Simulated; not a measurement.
# Light or heavy electrons for an n-channel?

Plane-wave DFT, r2SCAN, scalar-relativistic PAW potentials, cutoff 500 eV, no spin-orbit coupling; no spin polarisation. Relaxed crystals whose conduction band edge is a single valley at Γ; masses by central differences along the Cartesian axes of the standard setting.

```tsv
crystal	gap (eV)	gap kind	m_x	m_y	m_z (mₑ)
ZnS (P6_3mc)	2.78	direct	0.207	0.207	0.178
ZnSe (F-43m)	1.87	direct	0.124	0.124	0.124
CdSe (P6_3mc)	1.10	direct	0.101	0.101	0.094
InP (F-43m)	1.03	direct	0.0745	0.0745	0.0745
Na₂Te (Fm-3m)	2.67	direct	0.239	0.239	0.239
```

Task: Take a film 3 nm thick, normal along z, current along x, at 300 K. Work out the injection velocity, the density-of-states capacitance and the confinement shift.

Result: For a non-degenerate gas v_T = √(2k_BT/πm_x) = 5.38×10⁶ cm/s ÷ √(m_x/mₑ); one valley with both spins has C_Q = e²√(m_x m_y)/πħ² = 66.9 μF/cm² × √(m_x m_y)/mₑ; hard walls lift the first subband by ħ²π²/(2m_z t²) = 376 meV nm² ÷ (t² m_z/mₑ).
```csv
crystal,v_T (10⁷ cm/s),C_Q (μF/cm²),shift (meV)
ZnS (P6_3mc),1.18,13.8,235
ZnSe (F-43m),1.53,8.3,337
CdSe (P6_3mc),1.69,6.8,444
InP (F-43m),1.97,5.0,561
Na₂Te (Fm-3m),1.10,16.0,175
```

Task: With a gate oxide of 1 nm equivalent thickness (3.45 μF/cm²), which gives the most current per gate overdrive in the ballistic limit?

Result: The gate capacitance is the series value C_G = 1/(1/C_ox + 1/C_Q), and the current goes as C_G v_T: InP (F-43m) 1.00, CdSe (P6_3mc) 0.96, ZnSe (F-43m) 0.93, ZnS (P6_3mc) 0.81, Na₂Te (Fm-3m) 0.78 (relative). For an isotropic mass C_G v_T peaks where C_Q = C_ox, at about 0.05 mₑ. This measure doesn't part those within 10 % of the top value: InP (F-43m), CdSe (P6_3mc), ZnSe (F-43m). C_Q is the degenerate value and v_T the non-degenerate one; at high drain bias only forward-going states fill, which halves C_Q, while degeneracy raises the velocity, so values within about 10 % of each other aren't ranked. Scattering and the charge centroid are left out, and so are side valleys, which confinement lifts less and can make the lowest. Compounds of alkali metals are ruled out in practice, since their ions drift in the gate field. Where the shift is over a third of the gap (CdSe (P6_3mc), InP (F-43m)) the band isn't parabolic that far up, so the true shift is smaller and the mass larger. Semilocal functionals give gaps too small and so, as a rule, masses too light.

Spin-orbit coupling, left out, matters for the members with heavy elements.

Cost: about 9.1 core-minutes for the runs cited, on AMD EPYC (Zen 3), Arm Neoverse V1, Intel Xeon Processor @ 2.50GHz (Skylake/Cascade Lake) and other processors (shared hosts).